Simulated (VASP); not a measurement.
# CsH (Fm-3m) in VASP: further runs

Aim: see how the results for CsH move with the level of theory and the settings. Levels: LDA, PBE. Tasks: electric field gradients, density of states.

Everything below comes from runs of VASP 6.6.1. Logs are shortened: lines on timing, memory, paths and dates and some standing lists are left out, and cuts for length are marked.

### Step 1. The structure

The structure is cubic, space group Fm-3m (No. 225). Conventional cell: a = 6.376 Å, b = 6.376 Å, c = 6.376 Å, α = 90.00°, β = 90.00°, γ = 90.00°. Around Cs (site symmetry m-3m) lie 6 H at 3.19 Å. Around H (site symmetry m-3m) lie 6 Cs at 3.19 Å.

### Step 2. Electric field gradients, LDA

The input, INCAR:

```
SYSTEM = CsH
PREC     = Accurate       ! precision mode
ENCUT    = 520            ! plane-wave cutoff, eV
EDIFF    = 1E-8           ! SCF threshold, eV
ISMEAR   = -1             ! smearing method
SIGMA    = 0.03           ! smearing width, eV
LREAL    = .FALSE.        ! projectors in reciprocal space
LASPH    = .TRUE.         ! aspherical terms in the spheres
NELM     = 80             ! most SCF steps
ALGO     = Normal         ! electronic algorithm
ISIF     = 2              ! what is computed and relaxed
LWAVE    = .FALSE.        ! write WAVECAR
LCHARG   = .FALSE.        ! write CHGCAR
LEFG     = .TRUE.       
NBANDS   = 12             ! bands
```

The input, KPOINTS:

```
Automatic mesh
0
G
  8 8 8
  0 0 0
```

The input, POSCAR:

```
CsH
1.0
    0.0000000000      3.1880000000      3.1880000000
    3.1880000000      0.0000000000      3.1880000000
    3.1880000000      3.1880000000      0.0000000000
Cs H
1 1
Direct
    0.0000000000      0.0000000000      0.0000000000
    0.5000000000      0.5000000000      0.5000000000
```

Potentials or basis: VASP PAW LDA potentials, release 64 (Cs_sv, H).

Started as:

```bash
cat potpaw_LDA.64/Cs_sv/POTCAR potpaw_LDA.64/H/POTCAR > POTCAR
mpirun -np 1 vasp_std > vasp.out
```

OUTCAR:

```text
SYSTEM = CsH
   PREC = Accurate
   ENCUT = 520
   EDIFF = 1E-8
   ISMEAR = -1
   LREAL = .FALSE.
   LASPH = .TRUE.
   NELM = 80
   ISIF = 2

 ion  position               nearest neighbor table
   1  0.000  0.000  0.000-
   2  0.500  0.500  0.500-

  LATTYP: Found a face centered cubic cell.
 ALAT       =     6.3760000000

  Lattice vectors:

 A1 = (   0.0000000000,   3.1880000000,   3.1880000000)
 A2 = (   3.1880000000,   0.0000000000,   3.1880000000)
 A3 = (   3.1880000000,   3.1880000000,   0.0000000000)

Analysis of symmetry for initial positions (statically):
=====================================================================
 Subroutine PRICEL returns:
 Original cell was already a primitive cell.

 Routine SETGRP: Setting up the symmetry group for a
 face centered cubic supercell.

 Subroutine GETGRP returns: Found 48 space group operations
 (whereof 48 operations were pure point group operations)
 out of a pool of 48 trial point group operations.

The static configuration has the point symmetry O_h .

Analysis of symmetry for dynamics (positions and initial velocities):
=====================================================================
 Subroutine PRICEL returns:
 Original cell was already a primitive cell.

 Routine SETGRP: Setting up the symmetry group for a
 face centered cubic supercell.

 Subroutine GETGRP returns: Found 48 space group operations
 (whereof 48 operations were pure point group operations)
 out of a pool of 48 trial point group operations.

The dynamic configuration has the point symmetry O_h .

 Subroutine INISYM returns: Found 48 space group operations
 (whereof 48 operations are pure point group operations),
 and found     1 'primitive' translations

----------------------------------------------------------------------------------------

                                     Primitive cell

  volume of cell :      64.8015

  direct lattice vectors                    reciprocal lattice vectors
     0.000000000  3.188000000  3.188000000    -0.156838143  0.156838143  0.156838143
     3.188000000  0.000000000  3.188000000     0.156838143 -0.156838143  0.156838143
     3.188000000  3.188000000  0.000000000     0.156838143  0.156838143 -0.156838143

  length of vectors
     4.508512837  4.508512837  4.508512837     0.271651632  0.271651632  0.271651632

  position of ions in fractional coordinates (direct lattice)
     0.000000000  0.000000000  0.000000000
     0.500000000  0.500000000  0.500000000

  ion indices of the primitive-cell ions
   primitive index   ion index
                 1           1
                 2           2

----------------------------------------------------------------------------------------

 KPOINTS: Automatic mesh

Automatic generation of k-mesh.
 Grid dimensions read from file:
 generate k-points for:    8    8    8

 Generating k-lattice:

  Cartesian coordinates                     Fractional coordinates (reciprocal lattice)
    -0.019604768  0.019604768  0.019604768     0.125000000  0.000000000  0.000000000
     0.019604768 -0.019604768  0.019604768     0.000000000  0.125000000  0.000000000
     0.019604768  0.019604768 -0.019604768     0.000000000  0.000000000  0.125000000

  Length of vectors
     0.033956454  0.033956454  0.033956454

  Shift w.r.t. Gamma in fractional coordinates (k-lattice)
     0.000000000  0.000000000  0.000000000

 Subroutine IBZKPT returns following result:
 ===========================================

 Found     29 irreducible k-points:

 Following reciprocal coordinates:
            Coordinates               Weight
  0.000000  0.000000  0.000000      1.000000
  0.125000  0.000000  0.000000      8.000000
  0.250000  0.000000  0.000000      8.000000
  0.375000  0.000000  0.000000      8.000000
  0.500000  0.000000  0.000000      4.000000
  0.125000  0.125000  0.000000      6.000000
[... 16 lines left out ...]
  0.500000  0.250000  0.125000     48.000000
 -0.375000  0.250000  0.125000     24.000000
 [... further k-points ...]
   k-points           NKPTS =     29   k-points in BZ     NKDIM =     29   number of bands    NBANDS=     12
   number of dos      NEDOS =    301   number of ions     NIONS =      2
   total plane-waves  NPLWV =  46656
   dimension x,y,z NGX =    36 NGY =   36 NGZ =   36
   dimension x,y,z NGXF=    72 NGYF=   72 NGZF=   72
   ions per type =               1   1
   NGX,Y,Z   is equivalent  to a cutoff of  13.27, 13.27, 13.27 a.u.
   NGXF,Y,Z  is equivalent  to a cutoff of  26.55, 26.55, 26.55 a.u.
 SYSTEM =  CsH
   PREC   = accura    normal or accurate (medium, high low for compatibility)
   ISTART =      0    job   : 0-new  1-cont  2-samecut
   ICHARG =      2    charge: 1-file 2-atom 10-const
   ISPIN  =      1    spin polarized calculation?
   LNONCOLLINEAR =      F non collinear calculations
   LSORBIT =      F    spin-orbit coupling
   LASPH  =      T    aspherical Exc in radial PAW
   ENCUT  =  520.0 eV  38.22 Ry    6.18 a.u.   8.38  8.38  8.38*2*pi/ulx,y,z
   NELM   =     80;   NELMIN=  2; NELMDL= -5     # of ELM steps
   EDIFF  = 0.1E-07   stopping-criterion for ELM
   LREAL  =      F    real-space projection
   EDIFFG = 0.1E-06   stopping-criterion for IOM
   NSW    =      0    number of steps for IOM
   IBRION =     -1    ionic relax: 0-MD 1-quasi-New 2-CG
   NFREE  =      0    steps in history (QN), initial steepest desc. (CG)
   ISIF   =      2    stress and relaxation
   ISYM   =      2    0-nonsym 1-usesym 2-fastsym
   POTIM  = 0.5000    time-step for ionic-motion
   TEBEG  =    0.0;   TEEND  =   0.0 temperature during run
   PSTRESS=    0.0 pullay stress
   NELECT =      10.0000    total number of electrons
   NUPDOWN=      -1.0000    fix difference up-down
   EMIN   =  10.00;   EMAX   =-10.00  energy-range for DOS
   EFERMI =   0.00;   METHOD = LEGACY
   ISMEAR =    -1;   SIGMA  =   0.03  broadening in eV -4-tet -1-fermi 0-gaus
   EFERMI_NEDOS =   21; number of points for ismear=-14 and -15
   IALGO  =     38    algorithm
   IMIX   =      4    mixing-type and parameters
     AMIX     =   0.40;   BMIX     =  1.00
     AMIX_MAG =   1.60;   BMIX_MAG =  1.00
  volume/ion in A,a.u.               =      32.40       218.65
  Fermi-wavevector in a.u.,A,eV,Ry     =   0.878105  1.659378 10.491026  0.771069
  Thomas-Fermi vector in A             =   1.998146
   LORBIT       =      0    0 simple, 1 ext, 2 COOP (PROOUT), +10 PAW based schemes
   GGA     = CA    functional components
   LHFCALC =     F    Hartree Fock is set to
   AEXX    =    0.0000 exact exchange contribution
   IVDW    =     0    specifies the selected vdW correction
   LEPSILON=     F    determine dielectric tensor
   LRPA    =     F    only Hartree local field effects (RPA)
 non-spin polarized calculation
  energy-cutoff  :      520.00
  volume of cell :       64.80
 maximum number of plane-waves:      1807
 NGX is ok and might be reduce to    36
   NGX = 17   NGY = 17   NGZ = 17

 number of electron      10.0000000 magnetization

 number of electron       9.9999999 magnetization

 Free energy of the ion-electron system (eV)
  ---------------------------------------------------
  ext. energy  EPLUGINS =         0.00000000
  ---------------------------------------------------
  free energy    TOTEN  =        -4.89176635 eV

  energy without entropy =       -4.89176635  energy(sigma->0) =       -4.89176635

 E-fermi :   0.6275     XC(G=0):  -7.5299

 val. band max:        0.0328710303   @ k =   0.5000   0.0000   0.0000
 cond. band min:       1.9687676915   @ k =   0.5000   0.0000   0.0000
 fundamental gap:      1.9358966611
 Fermi energy:         0.6275017183

 k-point     1 :       0.0000    0.0000    0.0000
  band No.  band energies     occupation
      1     -21.4162      2.00000
      2      -7.8636      2.00000
      3      -7.8636      2.00000
      4      -7.8636      2.00000
      5      -1.8384      2.00000
      6       5.0140      0.00000
      7       5.0140      0.00000
      8       5.0140      0.00000
      9       5.6938      0.00000
     10       6.8260      0.00000
     11       6.8260      0.00000
     12       8.5444      0.00000
[... 331 lines left out ...]
 k-point    24 :      -0.3750    0.2500    0.1250
  band No.  band energies     occupation
      1     -21.3231      2.00000
      2      -8.6059      2.00000
      3      -8.1829      2.00000
      4      -8.0334      2.00000
      5      -0.3798      2.00000
      6       2.7656      0.00000
      7       4.2715      0.00000
      8       5.2055      0.00000
      9       7.2972      0.00000
     10       7.4550      0.00000
     11       8.9377      0.00000
     12       9.1094      0.00000

 [... further k-points ...]

------------------------ aborting loop because EDIFF is reached ----------------------------------------

  FORCE on cell =-STRESS in cart. coord.  units (eV):
  Direction    XX          YY          ZZ          XY          YZ          ZX
  --------------------------------------------------------------------------------------
  -------------------------------------------------------------------------------------
  Total       -0.4999995     -0.4999995     -0.4999995      0.0000000      0.0000000     -0.0000000
  in kB      -12.3621852    -12.3621852    -12.3621852      0.0000000      0.0000000     -0.0000000
  external PRESSURE =     -12.3621852 kB  Pullay stress =       0.0000000 kB

 VOLUME and BASIS-vectors are now :
 -----------------------------------------------------------------------------
  energy-cutoff  :      520.00
  volume of cell :       64.80
      direct lattice vectors                 reciprocal lattice vectors
     0.000000000  3.188000000  3.188000000    -0.156838143  0.156838143  0.156838143
     3.188000000  0.000000000  3.188000000     0.156838143 -0.156838143  0.156838143
     3.188000000  3.188000000  0.000000000     0.156838143  0.156838143 -0.156838143

 POSITION                                       TOTAL-FORCE (eV/Angst)
 -----------------------------------------------------------------------------------
      0.00000      0.00000      0.00000        -0.000000      0.000000     -0.000000
      3.18800      3.18800      3.18800         0.000000     -0.000000      0.000000
 -----------------------------------------------------------------------------------
    total drift:                               -0.000000      0.000000      0.000000

  FREE ENERGIE OF THE ION-ELECTRON SYSTEM (eV)
  ---------------------------------------------------
  free  energy   TOTEN  =        -4.8917663478 eV

  energy  without entropy=       -4.8917663478  energy(sigma->0) =       -4.89176635

 Electric field gradients (V/A^2)
---------------------------------------------------------------------
 ion       V_xx      V_yy      V_zz      V_xy      V_xz      V_yz
---------------------------------------------------------------------
   1      -0.000    -0.000    -0.000     0.000     0.000     0.000
   2      -0.000     0.000     0.000     0.001     0.001     0.001
---------------------------------------------------------------------

 Electric field gradients after diagonalization (V/A^2)
 (convention: |V_zz| > |V_xx| > |V_yy|)
----------------------------------------------------------------------
 ion       V_xx      V_yy      V_zz     asymmetry (V_yy - V_xx)/ V_zz
----------------------------------------------------------------------
   1      -0.000    -0.000     0.000       0.000
   2      -0.001    -0.001     0.001       0.000
----------------------------------------------------------------------

           NMR quadrupolar parameters

 Cq : quadrupolar parameter    Cq=e*Q*V_zz/h
 eta: asymmetry parameters     (V_yy - V_xx)/ V_zz
 Q  : nuclear electric quadrupole moment in mb (millibarn)
----------------------------------------------------------------------
 ion       Cq(MHz)       eta       Q (mb)
----------------------------------------------------------------------
   1       0.000       0.000       1.000
   2       0.000       0.000       1.000
----------------------------------------------------------------------
```

Wall time 18 s (1 thread of Intel Xeon Platinum 8559C (Emerald Rapids), shared host); peak memory 0.17 GiB.

What came out:

| Item | Value |
| --- | --- |
| Free energy | -4.8918 eV |
| Pressure | -1.2 GPa |
| Band gap on the k mesh | 1.94 eV, direct |

Levels at points of the mesh, in eV from the valence-band top:
| k point | band 1 | band 2 | band 3 | band 4 | band 5 | band 6 | band 7 | band 8 | band 9 | band 10 |
| --- | --- | --- | --- | --- | --- | --- | --- | --- | --- | --- |
| (0.00, 0.00, 0.00) | -21.45 | -7.90 | -7.90 | -7.90 | -1.87 | 4.98 | 4.98 | 4.98 | 5.66 | 6.79 |
| (0.50, 0.00, 0.00) | -21.37 | -8.77 | -7.99 | -7.99 | 0.00 | 1.94 | 4.55 | 4.55 | 6.99 | 8.19 |
| (0.50, 0.50, 0.00) | -21.34 | -8.64 | -8.18 | -8.18 | -1.22 | 2.85 | 5.31 | 7.86 | 8.08 | 8.08 |

Electric field gradients, principal values (V/Å²):
```tsv
atom	Vxx	Vyy	Vzz
1 Cs	0.000	0.000	0.000
2 H	-0.001	-0.001	0.001
```

Caveat: spin-orbit coupling is left out, which moves the levels of the heavy elements.

### Step 3. Density of states, PBE

POSCAR is that of step 2.

The input, INCAR.step1:

```
SYSTEM = CsH
ALGO = Normal ; EDIFF = 1E-6
ENCUT = 520 ; GGA = PE
ISIF = 2 ; ISMEAR = -1
LASPH = .True. ; LCHARG = .True.
LREAL = .False. ; LWAVE = .False.
NBANDS = 12 ; NELM = 60
PREC = Accurate ; SIGMA = 0.03
```

The input, KPOINTS.step1:

```
k-points
0
Gamma
  8 8 8
  0 0 0
```

The input, INCAR.step2:

```
SYSTEM = CsH
ALGO = Normal ; EDIFF = 1E-6
ENCUT = 520 ; GGA = PE
ICHARG = 11 ; ISIF = 2
ISMEAR = -5 ; LASPH = .True.
LCHARG = .False. ; LORBIT = 11
LREAL = .False. ; LWAVE = .False.
NBANDS = 12 ; NEDOS = 1001
NELM = 60 ; PREC = Accurate
SIGMA = 0.03
```

The input, KPOINTS.step2:

```
k-points
0
Gamma
  12 12 12
  0 0 0
```

Potentials or basis: VASP PAW PBE potentials, release 64 (Cs_sv, H).

Started as:

```bash
cat potpaw_PBE.64/Cs_sv/POTCAR potpaw_PBE.64/H/POTCAR > POTCAR
cp INCAR.step1 INCAR
cp KPOINTS.step1 KPOINTS
mpirun -np 1 vasp_std > vasp.out
cp INCAR.step2 INCAR
cp KPOINTS.step2 KPOINTS
mpirun -np 1 vasp_std > vasp.out
```

It took 32 s on 1 thread of AMD EPYC 9R45 (Zen 5), shared host; peak memory 0.18 GiB.

The run converged. Its results:

```
Valence electrons inside the program's atomic spheres : Cs 6.57; H 0.49
```

Levels at points of the mesh, in eV from the valence-band top:
```csv
k point,band 2,band 3,band 4,band 5,band 6,band 7,band 8,band 9
"(0.00, 0.00, 0.00)",-7.90,-7.90,-7.90,-1.70,5.23,5.23,5.23,5.88
"(0.50, 0.00, 0.00)",-8.72,-7.99,-7.99,0.00,2.31,4.78,4.78,7.43
"(0.50, 0.50, 0.00)",-8.60,-8.16,-8.16,-1.15,3.20,5.71,7.98,8.39
```

States per cell in windows of 1 eV (zero at the valence-band top; states under -8 eV left out):
```
from (eV)  total  Cs1_d  Cs1_p  H2_s  Cs1_s  H2_p  H2_d
     -8.0   0.68   0.00   0.54  0.00   0.00  0.00  0.00
     -7.0   0.00   0.00   0.00  0.00   0.00  0.00  0.00
     -6.0   0.00   0.00   0.00  0.00   0.00  0.00  0.00
     -5.0   0.00   0.00   0.00  0.00   0.00  0.00  0.00
     -4.0   0.00   0.00   0.00  0.00   0.00  0.00  0.00
     -3.0   0.00   0.00   0.00  0.00   0.00  0.00  0.00
     -2.0   0.19   0.00   0.01  0.04   0.01  0.00  0.00
     -1.0   1.81   0.03   0.09  0.44   0.01  0.00  0.00
      0.0   0.00   0.00   0.00  0.00   0.00  0.00  0.00
      1.0   0.00   0.00   0.00  0.00   0.00  0.00  0.00
      2.0   0.27   0.03   0.00  0.00   0.01  0.00  0.00
      3.0   1.55   0.22   0.04  0.01   0.03  0.00  0.00
      4.0   2.10   0.34   0.09  0.01   0.02  0.00  0.00
      5.0   1.85   0.42   0.04  0.01   0.01  0.01  0.00
      6.0   1.55   0.37   0.02  0.05   0.01  0.00  0.00
      7.0   2.49   0.69   0.04  0.11   0.02  0.00  0.00
```

(Continued in part 2 of 2.)
